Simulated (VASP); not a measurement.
Crystal: ZrTiN2.

```xyz
4
Lattice="3.1587 0.0000 0.0000 0.0000 3.1587 0.0000 0.0000 0.0000 4.4597" Properties=species:S:1:pos:R:3 pbc="T T T"
Zr    0.0000    0.0000    0.0000
Ti    1.5794    1.5794    2.2298
N     1.5794    1.5794    0.0000
N     0.0000    0.0000    2.2298
```

The cell comes from a database or a generator and needn't be the stable form of this composition.

```yaml
Program: VASP 6.6.1
Task: single point
Functional: PBEsol
Potentials_or_basis: VASP PAW PBE potentials, release 64 (Zr_sv, Ti_sv, N)
Cutoff: 520 eV
k_mesh: 8 × 8 × 6
Occupations: fermi-dirac, width 0.05 eV
Spin: no spin polarisation
```

On this cell: pressure -9.6 GPa; largest force under 0.003 eV/Å; band gap on the k mesh none (metal or under the smearing width).

The same run follows on a disturbed copy (atoms moved at random, drawn with an rms of 0.05 Å):

```
Zr Ti N
1.0
     3.15874    0.00000    0.00000
     0.00000    3.15874    0.00000
     0.00000    0.00000    4.45966
Zr Ti N
1 1 2
Direct
  0.99415 0.00377 0.00921
  0.50149 0.49707 0.49908
  0.50685 0.50231 0.99477
  0.01507 0.99389 0.51393
```

Question: What does the disturbed cell give?

Answer: The energy (extrapolated to zero smearing) moves by +11.7 meV/atom; pressure -9.3 GPa; largest force 0.701 eV/Å; band gap on the k mesh none (metal or under the smearing width).

Forces on the atoms (eV/Å):
```
Zr   0.648 -0.180 -0.199
Ti   0.087  0.057  0.330
N   -0.425 -0.012  0.397
N   -0.309  0.136 -0.527
```

Stress tensor (GPa, compression positive):
```
-9.63 -0.08  0.08
-0.08 -9.57 -0.02
 0.08 -0.02 -8.71
```

Caveats: the PAW data sets were made with another functional, which shifts forces and pressure a little.

Run times: of two timed runs behind this (PBEsol single point; inputs of 4 atoms), the shorter took 32 s of wall time and the longer 99 s, on one MPI rank of Intel Xeon Platinum 8488C (Sapphire Rapids). Launch command: `mpirun -np 1 vasp_std > vasp.out`. The hosts were shared with other jobs, which can slow a run.
